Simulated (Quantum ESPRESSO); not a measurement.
# CaCl2 (P4_2/mnm) in Quantum ESPRESSO: a series of runs, part 2 of 2

Quantum ESPRESSO 7.5. The steps go on from the part before.

**3. Band structure, PBEsol**

pw.in

```
&CONTROL
  calculation = 'scf'
  prefix = 'pwscf'
  outdir = './tmp'
  pseudo_dir = './pseudo'
  tprnfor = .true.
  tstress = .true.
  disk_io = 'low'
/
&SYSTEM
  ibrav = 0
  celldm(1) = 8
  nat = 6
  ntyp = 2
  ecutwfc = 45
  ecutrho = 360
  nbnd = 33
  occupations = 'smearing'
  smearing = 'fd'
  degauss = 0.00367493
/
&ELECTRONS
  conv_thr = 1.2d-09
  electron_maxstep = 120
  mixing_beta = 0.5
/
ATOMIC_SPECIES
Ca    40.0780 ca_pbesol_v1.uspp.F.UPF
Cl    35.4500 cl_pbesol_v1.4.uspp.F.UPF
CELL_PARAMETERS alat
  1.5130183041778   0.0000000000000   0.0000000000000
  0.0000000000000   1.5130183041778   0.0000000000000
  0.0000000000000   0.0000000000000   0.9884036396002
ATOMIC_POSITIONS crystal
Ca     0.0000000000    0.0000000000    0.0000000000
Ca     0.5000000000    0.5000000000    0.5000000000
Cl     0.1967961300    0.8032038700    0.5000000000
Cl     0.3032038700    0.3032038700    0.0000000000
Cl     0.8032038700    0.1967961300    0.5000000000
Cl     0.6967961300    0.6967961300    0.0000000000
K_POINTS automatic
4 4 7 0 0 0
```

bands.in

```
&CONTROL
  calculation = 'bands'
  prefix = 'pwscf'
  outdir = './tmp'
  pseudo_dir = './pseudo'
  disk_io = 'low'
  verbosity = 'high'
/
&SYSTEM
  ibrav = 0
  celldm(1) = 8
  nat = 6
  ntyp = 2
  ecutwfc = 45
  ecutrho = 360
  nbnd = 33
  occupations = 'smearing'
  smearing = 'fd'
  degauss = 0.00367493
/
&ELECTRONS
  conv_thr = 1d-08
  electron_maxstep = 120
  mixing_beta = 0.5
  diago_full_acc = .true.
  startingwfc = 'random'
/
ATOMIC_SPECIES
Ca    40.0780 ca_pbesol_v1.uspp.F.UPF
Cl    35.4500 cl_pbesol_v1.4.uspp.F.UPF
CELL_PARAMETERS alat
  1.5130183041778   0.0000000000000   0.0000000000000
  0.0000000000000   1.5130183041778   0.0000000000000
  0.0000000000000   0.0000000000000   0.9884036396002
ATOMIC_POSITIONS crystal
Ca     0.0000000000    0.0000000000    0.0000000000
Ca     0.5000000000    0.5000000000    0.5000000000
Cl     0.1967961300    0.8032038700    0.5000000000
Cl     0.3032038700    0.3032038700    0.0000000000
Cl     0.8032038700    0.1967961300    0.5000000000
Cl     0.6967961300    0.6967961300    0.0000000000
K_POINTS crystal
60
 0.0000000000  0.0000000000  0.0000000000 1
 0.0000000000  0.1250000000  0.0000000000 1
 0.0000000000  0.2500000000  0.0000000000 1
 0.0000000000  0.3750000000  0.0000000000 1
 0.0000000000  0.5000000000  0.0000000000 1
 0.1250000000  0.5000000000  0.0000000000 1
 0.2500000000  0.5000000000  0.0000000000 1
 0.3750000000  0.5000000000  0.0000000000 1
 0.5000000000  0.5000000000  0.0000000000 1
 0.4285714286  0.4285714286  0.0000000000 1
 0.3571428571  0.3571428571  0.0000000000 1
 0.2857142857  0.2857142857  0.0000000000 1
 0.2142857143  0.2142857143  0.0000000000 1
 0.1428571429  0.1428571429  0.0000000000 1
 0.0714285714  0.0714285714  0.0000000000 1
 0.0000000000  0.0000000000  0.0000000000 1
 0.0000000000  0.0000000000  0.0625000000 1
 0.0000000000  0.0000000000  0.1250000000 1
 0.0000000000  0.0000000000  0.1875000000 1
 0.0000000000  0.0000000000  0.2500000000 1
 0.0000000000  0.0000000000  0.3125000000 1
 0.0000000000  0.0000000000  0.3750000000 1
 0.0000000000  0.0000000000  0.4375000000 1
 0.0000000000  0.0000000000  0.5000000000 1
 0.0000000000  0.1000000000  0.5000000000 1
 0.0000000000  0.2000000000  0.5000000000 1
 0.0000000000  0.3000000000  0.5000000000 1
 0.0000000000  0.4000000000  0.5000000000 1
 0.0000000000  0.5000000000  0.5000000000 1
 0.1000000000  0.5000000000  0.5000000000 1
 0.2000000000  0.5000000000  0.5000000000 1
 0.3000000000  0.5000000000  0.5000000000 1
 0.4000000000  0.5000000000  0.5000000000 1
 0.5000000000  0.5000000000  0.5000000000 1
 0.4375000000  0.4375000000  0.5000000000 1
 0.3750000000  0.3750000000  0.5000000000 1
 0.3125000000  0.3125000000  0.5000000000 1
 0.2500000000  0.2500000000  0.5000000000 1
 0.1875000000  0.1875000000  0.5000000000 1
 0.1250000000  0.1250000000  0.5000000000 1
 0.0625000000  0.0625000000  0.5000000000 1
 0.0000000000  0.0000000000  0.5000000000 1
 0.0000000000  0.5000000000  0.0000000000 1
 0.0000000000  0.5000000000  0.0625000000 1
 0.0000000000  0.5000000000  0.1250000000 1
 0.0000000000  0.5000000000  0.1875000000 1
 0.0000000000  0.5000000000  0.2500000000 1
 0.0000000000  0.5000000000  0.3125000000 1
 0.0000000000  0.5000000000  0.3750000000 1
 0.0000000000  0.5000000000  0.4375000000 1
 0.0000000000  0.5000000000  0.5000000000 1
 0.5000000000  0.5000000000  0.0000000000 1
 0.5000000000  0.5000000000  0.0625000000 1
 0.5000000000  0.5000000000  0.1250000000 1
 0.5000000000  0.5000000000  0.1875000000 1
 0.5000000000  0.5000000000  0.2500000000 1
 0.5000000000  0.5000000000  0.3125000000 1
 0.5000000000  0.5000000000  0.3750000000 1
 0.5000000000  0.5000000000  0.4375000000 1
 0.5000000000  0.5000000000  0.5000000000 1
```

Potentials or basis: GBRV 1.5 PBEsol.

Started as:

```console
$ OMP_NUM_THREADS=1 mpirun -n 2 pw.x -nk 2 -in pw.in > pw.out
$ OMP_NUM_THREADS=1 mpirun -n 2 pw.x -nk 2 -in bands.in > bands.out
```

pw.out:

```text
This program is part of the open-source Quantum ESPRESSO suite
     for quantum simulation of materials; please cite
[... 13 lines left out ...]
     --------------------
     sticks:   dense  smooth     PW     G-vecs:    dense   smooth      PW
     Sum        4197    2093    593               133587    47165    7299

     Using Slab Decomposition

     bravais-lattice index     =            0
     lattice parameter (alat)  =       8.0000  a.u.
     unit-cell volume          =    1158.4910 (a.u.)^3
     number of atoms/cell      =            6
     number of atomic types    =            2
     number of electrons       =        48.00
     number of Kohn-Sham states=           33
     kinetic-energy cutoff     =      45.0000  Ry
     charge density cutoff     =     360.0000  Ry
     scf convergence threshold =      1.2E-09
     mixing beta               =       0.5000
     number of iterations used =            8  plain     mixing
     Exchange-correlation= SLA  PW   PSX  PSC
                           (   1   4  10   8   0   0   0)

     celldm(1)=   8.000000  celldm(2)=   0.000000  celldm(3)=   0.000000
     celldm(4)=   0.000000  celldm(5)=   0.000000  celldm(6)=   0.000000

     crystal axes: (cart. coord. in units of alat)
               a(1) = (   1.513018   0.000000   0.000000 )
               a(2) = (   0.000000   1.513018   0.000000 )
               a(3) = (   0.000000   0.000000   0.988404 )

     reciprocal axes: (cart. coord. in units 2 pi/alat)
               b(1) = (  0.660931  0.000000  0.000000 )
               b(2) = (  0.000000  0.660931  0.000000 )
               b(3) = (  0.000000  0.000000  1.011732 )

     PseudoPot. # 1 for Ca read from file:
     ca_pbesol_v1.uspp.F.UPF
     Pseudo is Ultrasoft + core correction, Zval = 10.0
     Generated by new atomic code, or converted to UPF format
     Using radial grid of  845 points,  6 beta functions with:
                l(1) =   0
                l(2) =   0
                l(3) =   1
                l(4) =   1
                l(5) =   2
                l(6) =   2
     Q(r) pseudized with  8 coefficients,  rinner =    1.500   1.500   1.500
                                                       1.500   1.500

     PseudoPot. # 2 for Cl read from file:
     cl_pbesol_v1.4.uspp.F.UPF
     Pseudo is Ultrasoft + core correction, Zval =  7.0
     Generated by new atomic code, or converted to UPF format
     Using radial grid of  909 points,  6 beta functions with:
                l(1) =   0
                l(2) =   0
                l(3) =   1
                l(4) =   1
                l(5) =   2
                l(6) =   2
     Q(r) pseudized with  8 coefficients,  rinner =    1.300   1.300   1.300
                                                       1.300   1.300

     atomic species   valence    mass     pseudopotential
     Ca               10.00    40.07800     Ca( 1.00)
     Cl                7.00    35.45000     Cl( 1.00)

     16 Sym. Ops., with inversion, found ( 8 have fractional translation)

   Cartesian axes

     site n.     atom                  positions (alat units)
         1        Ca     tau(   1) = (   0.0000000   0.0000000   0.0000000  )
         2        Ca     tau(   2) = (   0.7565092   0.7565092   0.4942018  )
         3        Cl     tau(   3) = (   0.2977561   1.2152622   0.4942018  )
         4        Cl     tau(   4) = (   0.4587530   0.4587530   0.0000000  )
         5        Cl     tau(   5) = (   1.2152622   0.2977561   0.4942018  )
         6        Cl     tau(   6) = (   1.0542653   1.0542653   0.0000000  )

     number of k points=    24  Fermi-Dirac smearing, width (Ry)=  0.0037
                       cart. coord. in units 2pi/alat
        k(    1) = (   0.0000000   0.0000000   0.0000000), wk =   0.0178571
        k(    2) = (   0.0000000   0.0000000   0.1445332), wk =   0.0357143
        k(    3) = (   0.0000000   0.0000000   0.2890664), wk =   0.0357143
        k(    4) = (   0.0000000   0.0000000   0.4335996), wk =   0.0357143
        k(    5) = (   0.0000000   0.1652326   0.0000000), wk =   0.0714286
        k(    6) = (   0.0000000   0.1652326   0.1445332), wk =   0.1428571
[... 16 lines left out ...]
        k(   23) = (  -0.3304653  -0.3304653   0.2890664), wk =   0.0357143
        k(   24) = (  -0.3304653  -0.3304653   0.4335996), wk =   0.0357143

     Dense  grid:   133587 G-vectors     FFT dimensions: (  80,  80,  48)

     Smooth grid:    47165 G-vectors     FFT dimensions: (  54,  54,  36)

     Initial potential from superposition of free atoms

     starting charge      47.9896, renormalised to      48.0000

     negative rho (up, down):  5.917E-02 0.000E+00
     Starting wfcs are   36 randomized atomic wfcs

     Self-consistent Calculation

     iteration #  1     ecut=    45.00 Ry     beta= 0.50
     Davidson diagonalization with overlap
     ethr =  1.00E-02,  avg # of iterations =  2.2

     Threshold (ethr) on eigenvalues was too large:
     Diagonalizing with lowered threshold

     Davidson diagonalization with overlap
     ethr =  2.87E-04,  avg # of iterations =  4.1

     negative rho (up, down):  6.020E-02 0.000E+00

     total energy              =    -283.53510643 Ry
     estimated scf accuracy    <       0.12251710 Ry

     iteration #  2     ecut=    45.00 Ry     beta= 0.50
     Davidson diagonalization with overlap
     ethr =  2.55E-04,  avg # of iterations =  2.0

     negative rho (up, down):  5.920E-02 0.000E+00

     total energy              =    -283.55881672 Ry
     estimated scf accuracy    <       0.00870557 Ry

     iteration #  3     ecut=    45.00 Ry     beta= 0.50
     Davidson diagonalization with overlap
     ethr =  1.81E-05,  avg # of iterations =  5.3
[... 42 lines left out ...]
     iteration #  8     ecut=    45.00 Ry     beta= 0.50
     Davidson diagonalization with overlap
     ethr =  1.26E-11,  avg # of iterations =  5.0

     negative rho (up, down):  5.809E-02 0.000E+00

     total energy              =    -283.56065175 Ry
     estimated scf accuracy    <          5.8E-09 Ry

     iteration #  9     ecut=    45.00 Ry     beta= 0.50
     Davidson diagonalization with overlap
     ethr =  1.20E-11,  avg # of iterations =  2.0

     negative rho (up, down):  5.809E-02 0.000E+00

     End of self-consistent calculation

          k = 0.0000 0.0000 0.0000 (  5925 PWs)   bands (ev):

   -36.7117 -36.7105 -17.8594 -17.8594 -17.8109 -17.8109 -17.7931 -17.7874
   -11.5043 -11.1190 -10.9995 -10.9995  -1.2212  -0.2703  -0.1460   0.2584
     0.2584   0.3432   0.3432   0.3825   1.1017   1.3489   1.3489   1.6046
     6.8417   6.9542   7.3798   7.8133   7.8133   7.8246   8.4025   8.8873
     9.6036

          k = 0.0000 0.0000 0.1445 (  5881 PWs)   bands (ev):

   -36.7112 -36.7101 -17.8533 -17.8533 -17.8104 -17.8104 -17.8101 -17.8052
   -11.4509 -11.1013 -11.0122 -11.0122  -1.1221  -0.2432  -0.0573   0.1246
     0.1246   0.2227   0.4815   0.4815   0.8306   1.2671   1.2671   1.5323
     7.0804   7.3722   7.5369   7.6995   7.6995   7.7596   8.5477   8.7514
     9.2754

          k = 0.0000 0.0000 0.2891 (  5917 PWs)   bands (ev):
[... 129 lines left out ...]
   -36.7095 -36.7095 -17.8538 -17.8538 -17.8307 -17.8307 -17.8112 -17.8112
   -11.1811 -11.1811 -11.0578 -11.0578  -0.6339  -0.6339  -0.2090  -0.2090
     0.2788   0.2788   0.5331   0.5331   0.8975   0.8975   1.1885   1.1885
     7.5374   7.5374   7.8916   7.8916   8.1593   8.1593   8.7011   8.7012
     9.2046

          k = 0.1652-0.3305 0.4336 (  5898 PWs)   bands (ev):

   -36.7086 -36.7086 -17.8815 -17.8815 -17.8217 -17.8217 -17.8110 -17.8110
   -11.1311 -11.1311 -11.0636 -11.0636  -0.7034  -0.7034  -0.2821  -0.2821
     0.2660   0.2660   0.4160   0.4160   0.9998   0.9998   1.1737   1.1737
     7.3530   7.3530   8.0252   8.0252   8.3987   8.3987   8.8308   8.8308
     9.3767

          k =-0.3305-0.3305 0.0000 (  5892 PWs)   bands (ev):

   -36.7111 -36.7111 -17.8610 -17.8610 -17.8098 -17.8098 -17.7902 -17.7902
   -11.2992 -11.2992 -11.0185 -11.0185  -0.7802  -0.7802   0.2836   0.2836
     0.3128   0.3128   0.7455   0.7455   0.9351   0.9351   0.9713   0.9713
     7.1371   7.1371   7.8598   7.8598   8.2982   8.2982   8.3407   8.3407
     9.5654

          k =-0.3305-0.3305 0.1445 (  5920 PWs)   bands (ev):

   -36.7106 -36.7106 -17.8549 -17.8549 -17.8094 -17.8094 -17.8076 -17.8076
   -11.2626 -11.2626 -11.0307 -11.0307  -0.7559  -0.7559  -0.0361  -0.0361
     0.6001   0.6001   0.6297   0.6297   0.9433   0.9433   0.9647   0.9647
     7.3313   7.3313   7.7766   7.7766   8.2173   8.2173   8.5556   8.5556
     9.1648

          k =-0.3305-0.3305 0.2891 (  5932 PWs)   bands (ev):

   -36.7095 -36.7095 -17.8462 -17.8462 -17.8404 -17.8404 -17.8092 -17.8092
   -11.1798 -11.1798 -11.0583 -11.0583  -0.7502  -0.7502  -0.2561  -0.2561
     0.3692   0.3692   0.6437   0.6437   1.0333   1.0333   1.0737   1.0737
     7.6958   7.6958   7.7645   7.7645   7.9448   7.9448   9.0005   9.0443
     9.0446

          k =-0.3305-0.3305 0.4336 (  5908 PWs)   bands (ev):

   -36.7086 -36.7086 -17.8767 -17.8767 -17.8272 -17.8272 -17.8106 -17.8106
   -11.1130 -11.1130 -11.0806 -11.0806  -0.8128  -0.8128  -0.3448  -0.3448
     0.2884   0.2884   0.5135   0.5135   1.0908   1.0908   1.2268   1.2268
     7.6987   7.6987   7.7306   7.7306   8.2585   8.2585   8.9952   9.0171
     9.0172

     the Fermi energy is     4.2638 ev

!    total energy              =    -283.56065176 Ry
     estimated scf accuracy    <          5.6E-11 Ry
     smearing contrib. (-TS)   =       0.00000000 Ry
     internal energy E=F+TS    =    -283.56065176 Ry

     The total energy is F=E-TS. E is the sum of the following terms:
     one-electron contribution =    -109.44530188 Ry
     hartree contribution      =      67.83409600 Ry
     xc contribution           =     -61.08796130 Ry
     ewald contribution        =    -180.86148457 Ry

     convergence has been achieved in   9 iterations

     negative rho (up, down):  5.809E-02 0.000E+00

     Forces acting on atoms (cartesian axes, Ry/au):

     atom    1 type  1   force =     0.00000000    0.00000000    0.00000000
     atom    2 type  1   force =     0.00000000    0.00000000    0.00000000
     atom    3 type  2   force =    -0.00148482    0.00148482   -0.00000000
     atom    4 type  2   force =     0.00148482    0.00148482    0.00000000
     atom    5 type  2   force =     0.00148482   -0.00148482    0.00000000
     atom    6 type  2   force =    -0.00148482   -0.00148482    0.00000000

     Total force =     0.004200     Total SCF correction =     0.000000

     Computing stress (Cartesian axis) and pressure

     negative rho (up, down):  5.809E-02 0.000E+00
          total   stress  (Ry/bohr**3)                   (kbar)     P=      -11.15
  -0.00006905   0.00000000   0.00000000          -10.16        0.00        0.00
   0.00000000  -0.00006905   0.00000000            0.00      -10.16        0.00
   0.00000000   0.00000000  -0.00008923            0.00        0.00      -13.13

=------------------------------------------------------------------------------=
   JOB DONE.
=------------------------------------------------------------------------------=
```

Wall time 3.1 min (2 MPI ranks of AMD EPYC 7R43 (Zen 3), shared host); peak memory 0.7 GiB.

Results:

- Free energy: -3858.0392 eV
- Pressure: -1.1 GPa
- Largest force: 0.054 eV/Å
- Band gap on the k mesh: 5.24 eV, direct
- Band gap along the path: 5.24 eV, direct

Forces in eV/Å, atoms in the order of the input:
```
Ca   0.000  0.000  0.000
Ca   0.000  0.000  0.000
Cl  -0.038  0.038  0.000
Cl   0.038  0.038  0.000
Cl   0.038 -0.038  0.000
Cl  -0.038 -0.038  0.000
```

Levels at the corners of the path, in eV from the valence-band top:
| point | band 21 | band 22 | band 23 | band 24 | band 25 | band 26 | band 27 | band 28 |
| --- | --- | --- | --- | --- | --- | --- | --- | --- |
| Γ | -0.50 | -0.26 | -0.26 | 0.00 | 5.24 | 5.35 | 5.78 | 6.21 |
| X | -0.83 | -0.83 | -0.32 | -0.32 | 5.66 | 5.66 | 6.49 | 6.49 |
| M | -0.67 | -0.67 | -0.63 | -0.63 | 5.53 | 5.53 | 6.26 | 6.26 |
| Γ | -0.50 | -0.26 | -0.26 | 0.00 | 5.24 | 5.35 | 5.78 | 6.21 |
| Z | -0.84 | -0.84 | -0.66 | -0.66 | 6.25 | 6.25 | 6.26 | 6.26 |
| R | -0.69 | -0.69 | -0.50 | -0.50 | 5.56 | 5.56 | 6.54 | 6.54 |
| A | -0.51 | -0.51 | -0.36 | -0.36 | 6.09 | 6.09 | 6.10 | 6.10 |
| Z | -0.84 | -0.84 | -0.66 | -0.66 | 6.25 | 6.25 | 6.26 | 6.26 |
| X | -0.83 | -0.83 | -0.32 | -0.32 | 5.66 | 5.66 | 6.49 | 6.49 |
| R | -0.69 | -0.69 | -0.50 | -0.50 | 5.56 | 5.56 | 6.54 | 6.54 |
| M | -0.67 | -0.67 | -0.63 | -0.63 | 5.53 | 5.53 | 6.26 | 6.26 |
| A | -0.51 | -0.51 | -0.36 | -0.36 | 6.09 | 6.09 | 6.10 | 6.10 |

Caveat: some levels on the path didn't converge. A hybrid or GW would open this gap; PBEsol tends to underestimate it.
